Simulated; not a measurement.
**HfN: the effect of functional**

Crystal: HfN.

```xyz
2
Lattice="0.0000 2.5030 2.5030 2.5030 0.0000 2.5030 2.5030 2.5030 0.0000" Properties=species:S:1:pos:R:3 pbc="T T T"
Hf    0.0000    0.0000    0.0000
N     1.2515    1.2515    1.2515
```

The cell comes from a database or a generator and needn't be the stable form of this composition.

The cell isn't the ideal one: volume scaled by 1.06.

Alike in all runs:

```yaml
Program: an electronic-structure code
Task: single point
Potentials_or_basis: all-electron LAPW, scalar-relativistic
Basis_error_allowed: 0.001 eV/atom
k_mesh: 9 × 9 × 9
Occupations: fermi-dirac, width 0.05 eV
Spin: no spin polarisation
```

Problem. One run gave: pressure -14.4 GPa. Which functional did it use?
A. PBEsol
B. LDA
C. r2SCAN

Solution. A.

```tsv
functional	cutoff	pressure (GPa)
LDA	375 eV (chosen from the basis error)	-18.5
PBEsol	375 eV (chosen from the basis error)	-14.4
r2SCAN	376 eV (chosen from the basis error)	-12.2
```

Wall time of the runs with 2 atoms in the input: LDA single point, 24 s; PBEsol single point, 26 s; r2SCAN single point, 38 s. They ran on one thread of Arm Neoverse V1. The times give a sense of scale, and aren't a controlled comparison. The hosts were shared with other jobs. The program was a development build.
